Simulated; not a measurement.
# CuO (Cc): a series of runs

Aim: see how the results for CuO move with the level of theory and the settings. Levels: PBE, PBEsol, LDA. Tasks: relaxation of cell and atoms.

Everything below comes from runs of the program. Logs are shortened: lines on timing, memory, paths and dates and some standing lists are left out, and cuts for length are marked.

**1. The structure**

Symmetry: Cc, No. 9, monoclinic system. The conventional cell has a = 4.689 Å, b = 3.427 Å, c = 5.132 Å, α = 90.00°, β = 99.65°, γ = 90.00°. Around Cu (site symmetry 1) lie 4 O at 1.91 to 2.02 Å. O (site symmetry 1) has 4 Cu at 1.91 to 2.02 Å as nearest neighbours.

**2. Relaxation of cell and atoms, PBE**

File input.yaml:

```yaml
crystal:
  lattice:
    - [2.34464976, -1.71339982, 0.0]
    - [2.34464976, 1.71339982, 0.0]
    - [-0.86054991, 0.0, 5.05943948]
  atoms:
    - { symbol: Cu, position: [0.0032, 0.4968, 0.0] }
    - { symbol: Cu, position: [0.4968, 0.0032, 0.5] }
    - { symbol: O, position: [0.5714, 0.4056, 0.2537] }
    - { symbol: O, position: [0.4056, 0.5714, 0.7537] }
kpoints:
  mp_grid: { grid: [8, 8, 4] }
scf:
  occupations: { method: fermi_dirac, width: 0.05 }
hamiltonian:
  xc: pbe
  pseudopotentials: { kind: all_electron, lapw: { basis_error: 0.002 } }
output:
  forces: true
  stress: true
relax:
  f_tol: 0.005
  max_steps: 60
  cell: {}
```

Potentials or basis: all-electron LAPW, scalar-relativistic.

Launch:

```console
dft run input.yaml --threads 2 --pin off --max-ram 6144MiB --backend cpu --events-out ev --progress --plain --runs-dir out
```

The log of the run:

```text
Warning: RAYON_NUM_THREADS=2 ignored (pool sized by the plan → 2); use --threads N
The last accepted step is kept in <dir> (removed where the run ends without a failure and the disk answers)
LAPW: plane waves up to 10.930 Å⁻¹, error target 2.0e-3 eV per atom; small_component_spin mean_spin; O in spheres of 0.825 Å, 8 of its electrons in bands, Dirac shells []; Cu in spheres of 1.025 Å, 19 of its electrons in bands, Dirac shells [] (how accurate: hamiltonian.pseudopotentials.lapw.basis_error, Limitations)
Engine: dft, aarch64-unknown-linux-gnu
Pseudopotentials: kind: all_electron
Pseudopotential: Cu, LAPW, valence charge 19, lapw/all_electron/scalar/gaussian/Cu, Koelling and Harmon's equation, gaussian nucleus
Pseudopotential: O, LAPW, valence charge 8, lapw/all_electron/scalar/gaussian/O, Koelling and Harmon's equation, gaussian nucleus
Functional definition: PBE
  parameter kappa = 0.804
  parameter beta = 0.06672455060314922
  exchange = pbe_x(kappa = kappa, mu = beta*pi^2/3)
  correlation = pbe_c(beta = beta)
Crystal: 4 atoms, lattice volume = 40.651 Å³
Basis set: ecut = 455.1512654242258 eV, 877 PW (Γ), exchange–correlation at level 2
Bands: 33, of which v1, the nominal top of the filled ones, is band 27 counted from 1 (26 counted from 0)
Symmetry: 2 space group operations
Space group: Cc (ITA 9), of the structure as read, at distance tolerance 3.4e-5 Å
k-points: 78 of 256 (time reversal used)
Non-local potential: Cu, projectors of the file, none
Non-local potential: O, projectors of the file, none
Initial density: superposition of atomic densities (chi_scale 0.1, normalization cell, long waves kept (reshape's long-wave potential 0.00 eV rms))
Initial wavefunctions: plane waves of lowest kinetic energy (no species holds an atomic orbital)
Functional: x = pbe(κ = 0.804, μ = 0.2195149727645171), c = pbe(β = 0.06672455060314922)
iter 1 solved again at ethr=2.50e-2 eV; its pass at ethr=1.00e-1 eV (dr2=1.35e1 eV) is discarded
SCF iter   1: F=—  HF=-94168.559459 eV  |F-HF|=—  |Δ(HF+E_count)|=         —  Δρ=1.72e-1  dr2=1.35e1  ethr=2.50e-2  ⟨swp⟩=2.0  Hψ=16283  notcnv=0
preconditioner: auto → Kerker (q_TF=auto, 2.861 Å⁻¹)  [metal: Δε(μ)=0.005 eV  Ē_g=11.954 eV  σ=0.050 eV  W_gap=0.03  n_scr=20 (ndim 8)  ℏωp=34.0 eV  f_vac=0.000  D(μ)=4.19/eV (n_scr^D=48)]
SCF iter   2: F=—  HF=-94168.312007 eV  |F-HF|=—  |Δ(HF+E_count)|=   2.47e-1  Δρ=8.91e-2  dr2=2.67e0  ethr=2.50e-2  ⟨swp⟩=2.7  Hψ=7836  notcnv=0
SCF iter   3: F=—  HF=-94162.634806 eV  |F-HF|=—  |Δ(HF+E_count)|=    5.68e0  Δρ=3.80e-2  dr2=7.69e-1  ethr=4.94e-3  ⟨swp⟩=3.0  Hψ=8449  notcnv=0
SCF iter   4: F=—  HF=-94162.473036 eV  |F-HF|=—  |Δ(HF+E_count)|=         —  Δρ=1.61e-2  dr2=1.39e-1  ethr=1.42e-3  ⟨swp⟩=2.0  Hψ=7872  notcnv=0
the basis was enlarged: its passes take 440.0 KiB over the memory plan, 2 of 2 planned eigensolver slots
iter 5 solved again at ethr=1.20e-5 eV; its pass at ethr=2.58e-4 eV (dr2=6.49e-3 eV) is discarded
SCF iter   5: F=—  HF=-94162.452684 eV  |F-HF|=—  |Δ(HF+E_count)|=   2.04e-2  Δρ=4.60e-3  dr2=6.48e-3  ethr=1.20e-5  ⟨swp⟩=2.0  Hψ=13146  notcnv=0
SCF iter   6: F=—  HF=-94162.452291 eV  |F-HF|=—  |Δ(HF+E_count)|=   3.93e-4  Δρ=1.68e-3  dr2=7.42e-4  ethr=1.20e-5  ⟨swp⟩=2.0  Hψ=7460  notcnv=0
[... 119 lines left out ...]
SCF 10 converged in 4 iterations: F = -94162.712550 eV  dr2 = 7.52e-10
relax step  10: F+E_penalty+E_count = -94162.71255034 eV  Δ(F+E_penalty+E_count) = -3.405e-5 eV  max|allowed force component| = 3.825e-5 eV/Å  Δτ_max = 0.0001 Å  P = +0.001 GPa  Ω = 44.776 Å³  (4 SCF iters, accepted)
Basis set: ecut = 426.74679181094547 eV, 845 PW (Γ), exchange–correlation at level 2
iter 1 solved again at ethr=4.08e-11 eV; its pass at ethr=1.00e-1 eV (dr2=2.20e-8 eV) is discarded
SCF iter   1: F=—  HF=-94162.712556 eV  |F-HF|=—  |Δ(HF+E_count)|=         —  Δρ=2.72e-5  dr2=8.42e-9  ethr=4.08e-11  ⟨swp⟩=5.1  Hψ=19738  notcnv=0  reapply=67
preconditioner: auto → LDOS  [metal: Δε(μ)=0.028 eV  Ē_g=12.020 eV  σ=0.050 eV  W_gap=0.14  n_scr=16 (ndim 8)  ℏωp=32.4 eV  f_vac=0.077  D(μ)=1.64/eV (n_scr^D=16)  β→1.0]
iter 2 solved again at ethr=1.07e-12 eV; its pass at ethr=1.56e-11 eV (dr2=5.80e-10 eV) is discarded
SCF iter   2: F=-94162.712564 eV  HF=-94162.712564 eV  |F-HF|=4.71e-9  |Δ(HF+E_count)|=   7.27e-6  Δρ=1.18e-6  dr2=5.80e-10  ethr=7.49e-12 (applied; sched 1.07e-12)  ⟨swp⟩=2.0  Hψ=14136  notcnv=0
SCF 11 converged in 2 iterations: F = -94162.712564 eV  dr2 = 5.80e-10
relax step  11: F+E_penalty+E_count = -94162.71256359 eV  Δ(F+E_penalty+E_count) = -1.325e-5 eV  max|allowed force component| = 3.838e-5 eV/Å  Δτ_max = 0.0000 Å  P = +0.001 GPa  Ω = 44.776 Å³  stress off target by 2.07e-2 GPa  SCF on the basis re-selected at this cell (its energy is not comparable with the rows above)  (2 SCF iters)
basis re-selected at this cell: Δ(F+E_penalty+E_count) = -1.325e-5 eV, ΔP = -0.000 GPa vs the last step (what re-selecting the basis moved, after the strain that the cell walked since its last selection, with what the two solves' SCF thresholds leave and, on support functions, any second-order correction that the steps lacked; it is no measure of the basis error at this ecutwfc). This SCF's stress stands 2.07e-2 GPa from its target on what of the cell is left free (relax.cell.stress_tol is 5.00e-2 GPa) and its largest allowed force component is 3.84e-5 eV/Å (relax.f_tol is 5.00e-3 eV/Å): within both
SCF converged after 2 iterations
Free energy (F): -94162.712564 eV
Harris-Foulkes:  -94162.712564 eV  (|F-HF|=4.71e-9)
Internal energy: -94162.698673 eV  (E = F + TS)
E sigma→0 (E₀):  -94162.705618 eV
Entropy (-TS):   -0.013891 eV (-3.473 meV/atom)
Fermi energy:    10.670488 eV
--- Per-component energies (eV) ---
  E_band       = -2921.251840
  E_kinetic    = 95703.908470
  E_xc         = -4142.875384
  E_electrostatic = -185723.731758  (all electrons and nuclei)
  E_smearing   = -0.013891  (= −TS)
  E_closure    = 0.000000  (closes the sum)
  E_atoms      = -94142.871920  (free atoms, spherical and without spin; not in F)
  Σ components = -94162.712564   (vs F -94162.712564, Δ=0.00e0)
  Basis errors (estimates in eV, not in F): energy 8.5e-4 per atom: plane waves 7.6e-4 (4.6e-4 summed), levels above the bands 7.9e-94, relativity 2.2e-7, radial functions 8.5e-5, core shells 9.9e-9; eigenvalues (radial functions only) 8.5e-6; not estimated: angular momenta, meshes, grids; target (lapw.basis_error) 2.0e-3; muffin-tin radii O 0.852 Å, Cu 1.059 Å
--- Forces (eV/Å), atoms counted from 1 ---
  atom   1  Cu    -0.00001060     0.00003838    -0.00000060
  atom   2  Cu    -0.00001060    -0.00003838    -0.00000060
  atom   3  O      0.00001088     0.00002333     0.00000084
  atom   4  O      0.00001088    -0.00002333     0.00000084
  max |Σ_I F_I| component: 5.70e-7 eV/Å
--- Stress (GPa, compression-positive) ---
       -0.014751       0.000000      -0.001010
        0.000000       0.020653       0.000000
       -0.001010       0.000000      -0.001698
  P = ⅓ Tr σ = 0.0014 GPa (0.014 kbar)
--- Relaxed structure (9 steps of the walk, 9 accepted, 2 SCFs on fresh bases) ---
  F+E_penalty+E_count = -94162.71256359 eV   max|allowed force component| = 3.838e-5 eV/Å   (the final SCF, on the basis selected at the relaxed cell)
  cell:  # Å, volume = 44.7762 Å³
    - [2.0800555310774698, -2.08164152425695, 0.1649391206771093]
    - [2.0800555310774698, 2.08164152425695, 0.1649391206771093]
    - [-0.40752018378790517, 0.0, 5.138232137582903]
  atoms:
    - { symbol: Cu, position: [-0.005749054822959563, 0.4942487918149447, 0.0018499966257312997] }
    - { symbol: Cu, position: [0.4942487918149446, -0.005749054822959655, 0.5018499966257314] }
    - { symbol: O, position: [0.4942552054693525, 0.4942450575386628, 0.2518500033742687] }
    - { symbol: O, position: [0.4942450575386626, 0.49425520546935225, 0.751850003374269] }
```

Run time: 4.9 min. Hardware: 2 threads of Arm Neoverse V2, shared host; peak memory 0.55 GiB.

What came out:

```yaml
Free_energy: -94162.7126 eV
Relaxed_volume: 11.19 Å³/atom
Relaxed_cell: a = 2.947 Å, b = 2.947 Å, c = 5.154 Å, α = 90.00°, β = 90.00°, γ = 89.86°
Space_group_after_relaxing_to_0.05_Å: P4_2/mmc (No. 131)
Energy_gained_by_relaxing: 65.0 meV/atom
Ionic_steps: 11
Pressure_after_relaxing: 0.0 GPa
```

Step by step:
```
step  energy change (eV)  largest force (eV/Å)  volume (Å³)
   1              0.0000                0.7584        40.65
   2             -0.0765                0.5804        41.96
   3             -0.1515                0.3312        42.57
   4             -0.2207                0.0648        44.27
   5             -0.2415                0.1670        45.00
   6             -0.2533                0.0025        44.72
   7             -0.2533                0.0001        44.76
   8             -0.2596                0.0001        44.76
   9             -0.2601                0.0002        44.77
  10             -0.2601                0.0000        44.78
  11             -0.2602                0.0000        44.78
```

Final structure:
```
Cu O
1.0
     2.08006   -2.08164    0.16494
     2.08006    2.08164    0.16494
    -0.40752    0.00000    5.13823
Cu O
2 2
Direct
  0.99425 0.49425 0.00185
  0.49425 0.99425 0.50185
  0.49426 0.49425 0.25185
  0.49425 0.49426 0.75185
```

Caveat: the k mesh is thin for a metal, which can move the energy by tens of meV per atom; the run has no spin polarisation.

**3. Relaxation of cell and atoms, PBEsol**

input.yaml: that of step 2 with these lines changed.

```diff
@@ -15,3 +15,3 @@
 hamiltonian:
-  xc: pbe
+  xc: pbesol
   pseudopotentials: { kind: all_electron, lapw: { basis_error: 0.002 } }
```

Potentials or basis: all-electron LAPW, scalar-relativistic.

Launch:

```console
dft run input.yaml --threads 2 --pin off --max-ram 6144MiB --backend cpu --events-out ev --progress --plain --runs-dir out
```

Wall time 5.6 min (2 threads of Arm Neoverse V2, shared host); peak memory 0.55 GiB.

The run converged. Its results:

```
Free energy                            : -94076.7361 eV
Relaxed volume                         : 10.66 Å³/atom
Relaxed cell                           : a = 2.893 Å, b = 2.893 Å, c = 5.095 Å, α = 89.94°, β = 89.94°, γ = 89.88°
Space group after relaxing (to 0.05 Å) : P4_2/mmc (No. 131)
Energy gained by relaxing              : 50.4 meV/atom
Ionic steps                            : 12
Pressure after relaxing                : 0.0 GPa
Largest force after relaxing           : 0.003 eV/Å
```

Forces in eV/Å, atoms in the order of the input:
```
Cu   0.001  0.003  0.000
Cu   0.001 -0.003  0.000
O   -0.001 -0.002  0.000
O   -0.001  0.002  0.000
```

Step by step:
```csv
step,energy change (eV),largest force (eV/Å),volume (Å³)
1,0.0000,0.7627,40.65
2,-0.0427,0.6083,40.73
3,-0.1290,0.1187,41.30
4,-0.1581,0.1684,42.04
5,-0.1837,0.0972,41.87
6,-0.1939,0.0291,42.57
7,-0.1949,0.0016,42.62
8,-0.1950,0.0002,42.63
9,-0.2010,0.0002,42.63
10,-0.2016,0.0074,42.65
11,-0.2016,0.0030,42.65
12,-0.2016,0.0030,42.65
```

Final structure:
```
CELL_PARAMETERS angstrom
2.04146 -2.04358 0.16295
2.04146 2.04358 0.16295
-0.39765 0.00000 5.07955
ATOMIC_POSITIONS crystal
Cu 0.99432 0.49410 0.00185
Cu 0.49410 0.99432 0.50185
O 0.49379 0.49479 0.25185
O 0.49479 0.49379 0.75185
```

Caveat: the k mesh is thin for a metal, which can move the energy by tens of meV per atom; the run has no spin polarisation. Zero-point motion and thermal expansion aren't in these numbers.

**4. Relaxation of cell and atoms, LDA**

input.yaml: that of step 3 with these lines changed.

```diff
@@ -15,3 +15,3 @@
 hamiltonian:
-  xc: pbesol
+  xc: lda
   pseudopotentials: { kind: all_electron, lapw: { basis_error: 0.002 } }
```

Launch:

```console
dft run input.yaml --threads 2 --pin off --max-ram 6144MiB --backend cpu --events-out ev --progress --plain --runs-dir out
```

Wall time 5.6 min (2 threads of Arm Neoverse V2, shared host); peak memory 0.61 GiB.

It converged, with:

```yaml
Free_energy: -93999.7709 eV
Relaxed_volume: 10.28 Å³/atom
Relaxed_cell: a = 2.853 Å, b = 2.853 Å, c = 5.048 Å, α = 90.00°, β = 90.00°, γ = 89.91°
Space_group_after_relaxing_to_0.05_Å: P4_2/mmc (No. 131)
Energy_gained_by_relaxing: 64.4 meV/atom
Ionic_steps: 13
Pressure_after_relaxing: 0.0 GPa
```

Step by step:
```tsv
step	energy change (eV)	largest force (eV/Å)	volume (Å³)
1	0.0000	0.7999	40.65
2	-0.0802	0.6431	39.84
3	-0.1631	0.1442	38.92
4	-0.2080	0.0248	40.10
5	-0.2387	0.1140	41.13
6	-0.2499	0.0005	41.02
7	-0.2508	0.0006	41.08
8	-0.2508	0.0001	41.09
9	-0.2569	0.0001	41.09
10	-0.2575	0.0005	41.10
11	-0.2575	0.0014	41.11
12	-0.2575	0.0001	41.11
13	-0.2576	0.0001	41.11
```

Final structure:
```
CELL_PARAMETERS angstrom
2.01299 -2.01620 0.15855
2.01299 2.01620 0.15855
-0.39669 0.00000 5.03278
ATOMIC_POSITIONS crystal
Cu 0.99425 0.49425 0.00185
Cu 0.49425 0.99425 0.50185
O 0.49426 0.49423 0.25185
O 0.49423 0.49426 0.75185
```

Caveat: the k mesh is thin for a metal, which can move the energy by tens of meV per atom; the run has no spin polarisation.

**5. Overview**

```tsv
level	pressure (GPa)	relaxed volume (Å³/atom)
PBE	0.0	11.19
PBEsol	0.0	10.66
LDA	0.0	10.28
```

Alike in all rows: task relaxation of cell and atoms; potentials or basis all-electron LAPW, scalar-relativistic; no spin polarisation; cell relaxed; k mesh 8 × 8 × 4; smearing fermi-dirac 0.05 eV; basis error allowed 0.002 eV/atom.

Caveats: the k mesh is thin for a metal, which can move the energy by tens of meV per atom; the run has no spin polarisation.

Compare energies only between runs with the same functional and basis.
